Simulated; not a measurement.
Debugging a check of PAW against all-electron LAPW of HgTe, space group I-4m2 (Python API).

`run_paw_lapw.py`
```python
"""Checking the PAW result for HgTe with LAPW."""

import dft
import numpy as np


def count_gap(report):
    # lowest empty less highest filled band, counting bands; zero where they overlap
    return max(report.get("gap_by_band_count_ev") or 0.0, 0.0)

cell = (
    dft.Lattice.from_parameters(4.580737, 4.580737, 4.580737, alpha=96.65502, beta=96.65502, gamma=140.19413)
    .atom("Hg", (0.25, 0.75, 0.5))
    .atom("Te", (0.0, 0.0, 0.0))
)

calc = (
    cell.calculation()
    .occupations("fixed")
    .kpoints(mesh=(8, 8, 8))
    .functional(dft.Functional.LDA)
    .stress()
    .forces()
    .band_table()
)
variants = {
    "PAW": calc.pseudopotentials("paw"),
    "LAPW": calc.pseudopotentials("all_electron", lapw=True),
}
# totals differ by the cores that each treatment holds, so compare what does not depend on them
rows = []
for label, variant in variants.items():
    data = variant.run(threads=1, backend="cpu").report
    levels = np.array(data["eigenvalues_ev"][0]) - data["fermi_energy_ev"]
    print(label, "levels at the first k-point near E_F:", np.round(levels[np.abs(levels) < 5], 3))
    rows.append((label, data["n_electrons"], np.trace(data["stress_gpa"]) / 3, count_gap(data)))
for row in rows:
    print("; ".join(f"{name} = {round(v, 4) if isinstance(v, float) else v}" for name, v in zip(["treatment", "electrons in bands", "P GPa", "gap by band count eV"], row)))
```

```console
$ python run_paw_lapw.py
DeckWarning: basis.ecutwfc = 420 eV, auto-derived from the records' recommended cutoffs: set by Hg (normal level)
RunWarning: iter 1: σ=0 fill of 18 bands saw a band overlap (occupied 12.1210 eV > unoccupied 9.1778 eV) — on an unconverged iterate often a transient of an unconverged empty band; one that stands at the close is told there (band_overlap_at_count); if the run fails to converge, the spectrum is likely genuinely [...]
RunWarning: the bands overlap at the fill by count (18 filled at each k-point of a channel): the highest filled level, 12.115530 eV at k-index 4, stands 2.9568 eV over the lowest empty one, 9.158755 eV at k-index 54, so that a fill of the lowest levels lies lower and no gap is reported. A metal, or a carrier in a [...]
PAW levels at the first k-point near E_F: [-4.985 -3.866 -3.866  1.919  3.227]
LAPW levels at the first k-point near E_F: [-4.984 -3.868 -3.868  1.926  3.227]
treatment = PAW; electrons in bands = 36.0; P GPa = -3.5532; gap by band count eV = 0.0
treatment = LAPW; electrons in bands = 58.0; P GPa = -3.5426; gap by band count eV = 0.0
```
(Warnings from the package without file and line, shortened, repeats left out.)

The script ran to its end, but the result can't be trusted. Why?

The fault: fixed occupations, though the bands overlap at this level of theory. The correction:

```diff
--- before
+++ after
@@ -18,3 +18,3 @@
     cell.calculation()
-    .occupations("fixed")
+    .occupations("fermi_dirac", width=0.05)
     .kpoints(mesh=(8, 8, 8))
```

The mended script runs so:

Output of `python run_paw_lapw.py`:
```text
DeckWarning: basis.ecutwfc = 420 eV, auto-derived from the records' recommended cutoffs: set by Hg (normal level)
PAW levels at the first k-point near E_F: [-3.556 -2.443 -2.443  3.364  4.654]
LAPW levels at the first k-point near E_F: [-3.555 -2.444 -2.444  3.371  4.654]
treatment = PAW; electrons in bands = 36.0; P GPa = -5.2608; gap by band count eV = 0.0
treatment = LAPW; electrons in bands = 58.0; P GPa = -5.251; gap by band count eV = 0.0
```
(Warnings from the package without file and line.)

The computed bands are complete only to about 4.4 eV above the Fermi level. A gap by band count of zero or less means overlapping bands, a metal. At these settings the cell as given stands under about -5 GPa, so it isn't at this functional's equilibrium volume. The structure comes from a database of computed cells and needn't be a stable or known phase. Levels are Kohn-Sham eigenvalues on this mesh, without spin-orbit coupling. Pressure is positive in compression; the treatments may keep other shells as core, so totals and counts of electrons can differ. It ran for 14 s on 1 thread of AMD EPYC 9R45 96-Core Processor (Zen 5), on a shared host, peak memory 0.6 GiB.
